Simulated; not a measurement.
AlGaAs2 (R3m) from a database structure, relaxed with r2SCAN. It is trigonal, R3m (No. 160); a = 4.013 Å, c = 19.639 Å in the conventional setting, 22.83 Å³ an atom. Around Al lie 4 As at 2.45–2.46 Å; around Ga lie 4 As at 2.46 Å; around As lie 1 Al at 2.46 Å and 3 Ga at 2.46 Å; around As lie 3 Al at 2.45 Å and 1 Ga at 2.46 Å.

The axes x, y and z are those of this cell:
```
CELL_PARAMETERS angstrom
2.00657 1.15849 6.54619
-2.00657 1.15849 6.54619
0.00000 -2.31699 6.54619
ATOMIC_POSITIONS crystal
Al 0.99967 0.99967 0.99967
Ga 0.50019 0.50019 0.50019
As 0.12486 0.12486 0.12486
As 0.62528 0.62528 0.62528
```

Unstrained: The PBE gap is direct at Γ: 0.882 eV. The r2SCAN gap is direct at Γ: 1.339 eV. The HSE06 gap is direct at Γ: 1.721 eV. Meshes: PBE 8×8×8, r2SCAN 8×8×8, HSE06 6×6×6. Strains are changes of length per length, and xy shears are angles. After each strain the atoms were relaxed again with r2SCAN within the symmetry that the strain leaves, so tilts or polar shifts that break it weren't tested; points keep the names that they have in the unstrained zone. Calculated for a static, non-magnetic cell.

Question: Apply isotropic -4.27 % on every length. How far does the gap move, against the unstrained cell?

Answer: PBE: the gap goes from 0.882 to 1.186 eV (+0.304 eV); it turns from direct (Γ) to indirect (Γ → (0.036, -0.482, -0.482)). r2SCAN: the gap goes from 1.339 to 1.533 eV (+0.194 eV); it turns from direct (Γ) to indirect (Γ → (0.036, -0.482, -0.482)). HSE06: the gap goes from 1.721 to 1.804 eV (+0.083 eV); it turns from direct (Γ) to indirect (Γ → F). The r2SCAN energy rises by 100.4 meV an atom.

Question: Apply biaxial -5.95 % in x and y, z held. How far does the gap move, against the unstrained cell?

Answer: PBE: the gap goes from 0.882 to 0.724 eV (-0.158 eV); it turns from direct (Γ) to indirect (Γ → F). r2SCAN: the gap goes from 1.339 to 1.043 eV (-0.296 eV); it turns from direct (Γ) to indirect (Γ → F). HSE06: the gap goes from 1.721 to 1.349 eV (-0.372 eV); it turns from direct (Γ) to indirect (Γ → F). The r2SCAN energy rises by 108.5 meV an atom.

Question: For epitaxial +3.42 % in the xy plane, how far does the free direction move, and what happens to the gap?

Answer: The normal strain at zero normal stress is -1.46 %, 0.43 of the in-plane strain with the sign turned. PBE: the gap goes from 0.882 to 0.217 eV (-0.665 eV); with r2SCAN the top three valence levels at Γ, grouped 2+1 from the top over 18 meV, become 1+2 over 284 meV. r2SCAN: the gap goes from 1.339 to 0.604 eV (-0.735 eV). HSE06: the gap goes from 1.721 to 0.969 eV (-0.752 eV).

Question: Estimate what xy shear, engineering strain (angle) -2.42 % does to the gap.

Answer: PBE: the gap goes from 0.882 to 0.790 eV (-0.092 eV); with r2SCAN the top three valence levels at Γ, grouped 2+1 from the top over 18 meV, become 1+1+1 over 175 meV. r2SCAN: the gap goes from 1.339 to 1.242 eV (-0.097 eV). HSE06: the gap goes from 1.721 to 1.624 eV (-0.097 eV). The r2SCAN energy rises by 2.1 meV an atom.

The runs are scalar-relativistic, without spin-orbit coupling.

Where an edge lies off the special points, it is a point of the mesh or the k point where a search put PBE's edge or least direct gap, reused for the other functionals, whose own edges may lie a little apart.

Coordinates of k points refer to the reciprocal vectors of the primitive cell of the runs.

The splittings at Γ are without spin-orbit coupling, which regroups them where it is of like size or larger.

Wall times with 4 atoms in the input: PBE single point (5 runs), 4.2 to 20 s each; r2SCAN single point (5 runs), 8.4 to 39 s each; HSE06 single point (5 runs), 2.7 to 5.2 min each. They ran on 4 threads of Arm Neoverse V2. Launch command: `dft run input.yaml --threads 4 --pin off --max-ram 4608MiB --backend cpu --events-out ev --progress --plain --runs-dir out`. Each time covers all that its run computed. The hosts were shared with other jobs. The program was a development build.
